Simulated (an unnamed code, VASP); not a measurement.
# Cross-check of Rb11Pt6F36 (V_Rb) between VASP and the unnamed code

One calculation is typed for both programs; each brings its own data sets and cutoff. How far apart do they land? The structure shown is the end of the VASP relaxation below.

Main program and level: unnamed code; plane waves, with VASP 6.6.1 beside it; single point at PBEsol.

## (1) The starting structure

The cell holds 53 atoms: 11 Rb, 6 Pt and 36 F. Cell: a = 10.332 Å, b = 10.332 Å, c = 9.595 Å, α = 90.0°, β = 90.0°, γ = 120.0°. It derives from Rb2PtF6 (Rb2PtF6 (P-3m1)). Nearest the centre at fractional (0.333, 0.333, 0.355): F34 at 3.03 Å, F28 at 3.03 Å, F30 at 3.04 Å, F25 at 3.09 Å, F20 at 3.09 Å, F21 at 3.09 Å, F22 at 3.09 Å, F18 at 3.10 Å. The cell carries charge −1.

## (2) VASP: relaxation, PBEsol

This run makes the geometry at which the two programs are then compared.

Lines of VASP's logs that name or quote its potential files are left out.

INCAR reads:

```
SYSTEM = Rb11Pt6F36
PREC = Normal
ENCUT = 400
EDIFF = 1E-05
NELM = 120
ISMEAR = 0
SIGMA = 0.05
LREAL = Auto
ALGO = Fast
GGA = PS
NELECT = 390
LORBIT = 11
LWAVE = True
LCHARG = .FALSE.
NCORE = 4
IBRION = 2
NSW = 50
ISIF = 2
EDIFFG = -0.03
POTIM = 0.4
MAXMIX = 40
ISYM = 0
```

POSCAR reads:

```
Rb11Pt6F36
1.0
    8.9481659758      5.1662259211      0.0000000000
   -8.9481658745      5.1662259199      0.0000000000
    0.0000000000      0.0000000000      9.5947041220
Rb Pt F
11 6 36
Direct
    0.0000000000      0.6666666700      0.3560587900
    0.6666666700      0.0000000000      0.3560587900
    0.0000000000      0.3333333300      0.1439412100
    0.3333333300      1.0000000000      0.1439412100
    0.6666666700      0.6666666600      0.1439412100
    0.0000000000      0.6666666700      0.8560587900
    0.3333333300      0.3333333400      0.8560587900
    0.6666666700      0.0000000000      0.8560587900
    0.0000000000      0.3333333300      0.6439412100
    0.3333333300      1.0000000000      0.6439412100
    0.6666666700      0.6666666600      0.6439412100
    0.0000000000      0.0000000000      0.0000000000
    0.3333333300      0.6666666700      0.0000000000
    0.6666666700      0.3333333300      0.0000000000
    0.0000000000      0.0000000000      0.5000000000
    0.3333333300      0.6666666700      0.5000000000
    0.6666666700      0.3333333300      0.5000000000
    0.9899705200      0.1579398000      0.3889922500
    0.3333333300      0.8255463800      0.3895387200
    0.6669881200      0.4854341500      0.3883580500
    0.1797556400      0.5062402900      0.3916119300
    0.5021401700      0.1705301100      0.3900623300
    0.8411202800      0.8411202800      0.3895387200
    0.1560158900      0.9973777100      0.3892314500
    0.4924764400      0.6666099300      0.3879556800
    0.8255463800      0.3333333300      0.3895387200
    0.0000000000      0.8411202800      0.1104612800
    0.3316951800      0.5032012900      0.1133205700
    0.6666666700      0.1744536200      0.1104612800
    0.1597624500      0.1595810700      0.1073902500
    0.4922130500      0.8255463800      0.1104612800
    0.8255463800      0.4922130500      0.1104612800
    0.1744536200      0.6666666700      0.1104612800
    0.5086118800      0.3368766400      0.1112537400
    0.8411202800      0.0000000000      0.1104612800
    0.0000000000      0.1588797200      0.8895387200
    0.3333333300      0.8255463800      0.8895387200
    0.6666666700      0.4922130500      0.8895387200
    0.1744536200      0.5077869500      0.8895387200
    0.5077869500      0.1744536200      0.8895387200
    0.8411202800      0.8411202800      0.8895387200
    0.1588797200      0.0000000000      0.8895387200
    0.4922130500      0.6666666700      0.8895387200
    0.8255463800      0.3333333300      0.8895387200
    0.0000000000      0.8411202800      0.6104612800
    0.3309887900      0.5082742800      0.6074896500
    0.6666666700      0.1744536200      0.6104612800
    0.1611676300      0.1562829600      0.6102927500
    0.4922130500      0.8255463800      0.6104612800
    0.8255463800      0.4922130500      0.6104612800
    0.1744536200      0.6666666700      0.6104612800
    0.5051435300      0.3337088800      0.6155494000
    0.8411202800      0.0000000000      0.6104612800
```

KPOINTS reads:

```
Automatic mesh
0
Gamma
2 2 1
0 0 0
```

PAW data sets: Rb_pv, Pt and F (PBE family, release 64).

On the command line:

```
> mpirun -np 4 vasp_std
```

Numbers of over 12 decimals in the logs are rounded to 6 here.

Output:

```text
[banner, memory and clock lines left out]
running    4 mpi-ranks, on    1 nodes
[...]
|                                                                             |
|               ----> ADVICE to this user running VASP <----                  |
|                                                                             |
|     You enforced a specific xc type in the INCAR file but a different       |
|     [... a line on the potential file left out ...]
|     I HOPE YOU KNOW WHAT YOU ARE DOING!                                     |
|                                                                             |

 LDA part: xc-table for (Slater+PW92), standard interpolation
 POSCAR, INCAR and KPOINTS ok, starting setup
[...]
entering main loop
       N       E                     dE             d eps       ncg     rms          rms(c)
DAV:   1     0.304713186651E+04    0.30471E+04   -0.17297E+05  1872   0.129E+03
DAV:   2     0.189147012789E+02   -0.30282E+04   -0.29182E+04  2192   0.362E+02
[...]
RMM:  16    -0.235613405686E+03    0.12690E-05   -0.15408E-05  1150   0.623E-03
   1 F= -.23561341E+03 E0= -.23561341E+03  d E =-.235613E+03
[... from here on, the cycles between the ionic steps are left out ...]
   2 F= -.23559791E+03 E0= -.23559791E+03  d E =0.154973E-01
  33 F= -.23603926E+03 E0= -.23603926E+03  d E =-.696726E-03
  34 F= -.23604047E+03 E0= -.23604047E+03  d E =-.190322E-02
  35 F= -.23604059E+03 E0= -.23604059E+03  d E =-.202441E-02
  36 F= -.23604154E+03 E0= -.23604154E+03  d E =-.951979E-03
  37 F= -.23604205E+03 E0= -.23604205E+03  d E =-.145863E-02
  38 F= -.23604268E+03 E0= -.23604268E+03  d E =-.637464E-03
  39 F= -.23604352E+03 E0= -.23604352E+03  d E =-.147016E-02
  40 F= -.23604415E+03 E0= -.23604415E+03  d E =-.631726E-03
  41 F= -.23604531E+03 E0= -.23604531E+03  d E =-.179831E-02
  42 F= -.23604547E+03 E0= -.23604547E+03  d E =-.195486E-02
  43 F= -.23604580E+03 E0= -.23604580E+03  d E =-.331835E-03
  44 F= -.23604595E+03 E0= -.23604595E+03  d E =-.478510E-03
  45 F= -.23604616E+03 E0= -.23604616E+03  d E =-.214635E-03
 trial-energy change:   -0.000215  1 .order   -0.000190   -0.000223   -0.000156
 step:   1.4429(harm=  1.4429)  dis= 0.00243  next Energy=  -236.046322 (dE=-0.372E-03)
 reached required accuracy - stopping structural energy minimisation
 writing wavefunctions
```

From OUTCAR (step 2):

```text
  Total      -35.4073455    -35.5442214    -35.3245380     -0.0038641     -0.0004272     -0.0005671
  in kB      -63.9491750    -64.1963864    -63.7996164     -0.0069790     -0.0007715     -0.0010242
  external PRESSURE =     -63.9817259 kB  Pullay stress =       0.0000000 kB

 POSITION                                       TOTAL-FORCE (eV/Angst)
 -----------------------------------------------------------------------------------
      2.98422      8.60480      3.39756        -0.002141      0.002351      0.012994
     -2.98298      8.60524      3.40292         0.000682      0.001870      0.007939
     -2.82209      1.81126      1.49960        -0.013358     -0.009404     -0.005183
      2.82198      1.81351      1.50032         0.014255     -0.011042     -0.006475
     -0.00091      6.70313      1.50046         0.001298      0.013806     -0.006154
      2.98476      8.60740      8.21776        -0.003689      0.001222     -0.011400
      0.00036      3.44411      8.21229         0.000764     -0.002962     -0.004682
     -2.98410      8.60698      8.22097         0.002900      0.001906     -0.014875
     -2.92148      1.75150      6.11264         0.003077      0.001794      0.003399
      2.92336      1.75065      6.11162        -0.004999      0.004398      0.005832
      0.00087      6.81605      6.11512        -0.001466     -0.002824     -0.000335
      0.00045     10.28139      9.55964        -0.001211      0.003544     -0.000625
     -3.02639      5.18855      9.56393         0.007082     -0.004100      0.003383
      3.02721      5.19010      9.56659        -0.006983     -0.003656      0.001961
[...]
-----------------------------------------------------------------------------------
    total drift:                                0.002993      0.007938     -0.139567

  FREE ENERGIE OF THE ION-ELECTRON SYSTEM (eV)
  ---------------------------------------------------
  free  energy   TOTEN  =      -236.0461646533 eV

  energy  without entropy=     -236.0461646533  energy(sigma->0) =     -236.04616465

 reached required accuracy - stopping structural energy minimisation

[... 1 further part left out ...]
```

The cell is charged against a uniform background.

[end of part 1 of 2]

[Lines on the potential files, build, host, timing and source positions are cut from VASP's logs without a mark.]

[Logs are printed without paths, hosts, clocks, repeated set-up lines and the standing remarks that a program may print on its own settings, such as how far it seeks lower states.]

[Hosts, paths, dates, database ids (printed as entryN), source tags and the programs' standing remarks are cut or masked in the printed files.]
